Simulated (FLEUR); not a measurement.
MnBr2:

```xyz
3
Lattice="3.8200 0.0000 0.0000 -1.9100 3.3082 0.0000 0.0000 0.0000 6.1900" Properties=species:S:1:pos:R:3 pbc="T T T"
Br    1.9100    1.1027    4.6425
Br    0.0000    2.2055    1.5475
Mn    0.0000    0.0000    0.0000
```

Base run:

- Program: FLEUR MaX-R8.1 (later development tree)
- Functional: r2SCAN
- Potentials or basis: all-electron
- Basis: FLAPW
- Kmax: 4.15 1/bohr
- k mesh: 8 × 8 × 5
- Occupations: fermi-dirac, width 0.05 eV
- Spin: collinear spin, ferromagnetic start
- Starting moments: [0.0, 0.0, 4.001] μB

Its results: band gap on the k mesh 2.48 eV, indirect (least direct gap 2.57 eV); net moment 5.00 μB per cell; site moments Br +0.10; Mn +4.55 μB.

Q: The run is repeated on the same cell with these changes: functional from r2SCAN to PBEsol. What comes out?

A: Band gap on the k mesh 1.36 eV, indirect (least direct gap 1.44 eV); net moment 5.00 μB per cell; site moments Br +0.11; Mn +4.45 μB.

r2SCAN gives the wider gap, since meta-GGAs in the generalised Kohn-Sham scheme recover part of the derivative discontinuity.

Caveats: the meta-GGA is that of a development version, with a GGA for the radial functions and cores and without core tails (some runs).

Not every run made on this cell is shown here.

Wall time of the runs with 3 atoms in the input: PBEsol band structure, 86 s; r2SCAN band structure, 2.3 min. They ran on 4 MPI ranks of Arm Neoverse V2. Launch command: `inpgen -f crystal.txt -profile fastHighL; mpirun -n 4 fleur_MPI -pe_per_kpt 1; mpirun -n 4 fleur_MPI -pe_per_kpt 1 (bands)`. This isn't a like-for-like benchmark. The hosts were shared, so the times are rough.
